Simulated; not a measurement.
# SCF settings and convergence: FeO

We look at FeO: a measured crystal structure (space group Fm-3m), with 2 atoms per cell. Source: COD entry 9008636, which need not be the ambient phase.

```xyz
2
Lattice="0.0000 2.1554 2.1554 2.1554 0.0000 2.1554 2.1554 2.1554 0.0000" Properties=species:S:1:pos:R:3 pbc="T T T"
Fe    0.0000    0.0000    0.0000
O     2.1554    2.1554    2.1554
```

Atoms are numbered from 1 in the order listed.

Computed with an electronic-structure code, DFT, r2SCAN, PAW, plane waves, scalar-relativistic.

| Setting | Value |
| --- | --- |
| Plane-wave cutoff | 500 eV |
| k-point mesh | 8×8×8 (Γ-centred) |
| Occupations | Fermi–Dirac smearing, 0.05 eV |
| Spin | collinear, starting moments Fe1 4.00 μB |

Site moments are integrals over atomic spheres and don't add up to the total.

The starting density is a sum of atomic densities. β is the mixing step of the charge; the magnetisation has a step of its own, which the program sets unless it is named.

A semilocal functional without U tends to delocalise d and f electrons, and can give a metal where the real compound is an insulator. With one magnetic atom in the cell its copies can only be parallel; orders in a larger cell may lie lower. Only one magnetic start was run, with no search, so the state need not be the lowest.

The run was started with:
```sh
dft run input.yaml --threads 2 --pin off --max-ram 5120MiB --backend cpu --events-out ev --progress --plain --runs-dir out
```

Machine: 2 threads of Arm Neoverse V2 (shared host).

One run per row. The search for lower states is off throughout, and rows that name a mixer don't switch to direct minimisation unless they say so. “A, then B” is a new run with the settings A changed by B. Counts include iterations that the program adds to test a close or to solve more bands, and some failed runs stop two short of their limit.

```tsv
settings	iteration limit	outcome	wall time (s)	result against the default run
default SCF settings	default	converged in 12 iterations	2.3	reference
direct minimisation	150	converged in 10 iterations	4.8	the same free energy
linear mixing, β 0.7, Kerker	80	not converged after 80 iterations	15	cycles
linear mixing, β 0.7, Kerker, then mixing history raised to 8	80	converged in 15 iterations	3.1	the same free energy
linear mixing, β 0.7, Kerker, then β lowered to 0.175	80	converged in 67 iterations	7.9	the same free energy
linear mixing, β 0.7, Kerker, then preconditioner removed	80	not converged after 80 iterations	24	cycles
linear mixing, β 0.7, Kerker, then a switch to direct minimisation allowed after 20 iterations, with a limit of 80	80	converged in 29 iterations	10	the same free energy
linear mixing, β 0.05, no preconditioner	80	not converged after 80 iterations	8.6	slow
linear mixing, β 0.05, no preconditioner, then mixing history raised to 8	80	converged in 20 iterations	3.4	the same free energy
linear mixing, β 0.05, no preconditioner, then a switch to direct minimisation allowed after 20 iterations, with a limit of 80	80	converged in 30 iterations	8.1	the same free energy
linear mixing, β 0.05, no preconditioner, then iteration limit raised to 200	200	converged in 163 iterations	17	the same free energy
linear mixing, β 0.05, no preconditioner, then β raised to 0.5	80	not converged after 80 iterations	19	cycles
Fermi–Dirac smearing, width 0.3 eV	80	converged in 12 iterations	2.5	free energy shifted by -94.1 meV/atom, zero-width estimate shifted by -5.0 meV/atom, pressure -4.1 GPa against -6.2
Fermi–Dirac width 0.001 eV, no switch to direct minimisation	80	converged in 12 iterations	2.3	free energy shifted by +3.1 meV/atom, zero-width estimate unchanged, pressure -6.3 GPa against -6.2
fixed occupations	80	input refused	0.11	inconsistent input (scf.occupations.method, magnetization): a σ = 0 step fill (method: fixed, or a smearing width below the step floor) with no hard lock on the total moment puts the same N_el/2 bands in each spin channel, [...]
fixed occupations, then Fermi–Dirac smearing of 0.1 eV	80	converged in 12 iterations	2.6	free energy shifted by -8.6 meV/atom, zero-width estimate shifted by -0.6 meV/atom, pressure -6.0 GPa against -6.2
Fermi–Dirac width 0.003 eV, no switch to direct minimisation	80	converged in 12 iterations	2.3	free energy shifted by +3.0 meV/atom, zero-width estimate unchanged, pressure -6.3 GPa against -6.2
Broyden, β 0.7, history 8, no preconditioner	80	converged in 12 iterations	2.7	the same free energy
cutoff 520 eV	default	converged in 12 iterations	2.4	free energy shifted by -0.8 meV/atom
```

With the default settings (Broyden mixing, preconditioner none) the run converges, spin-polarised, site moments Fe1 3.53, O2 0.29 μB, total 4.00 μB per cell, no gap on the k-mesh. At the default threshold and band count the same state takes 10 iterations at best (“direct minimisation”) and 163 at worst (“linear mixing, β 0.05, no preconditioner, then iteration limit raised to 200”). 5 of 19 runs gave no result.
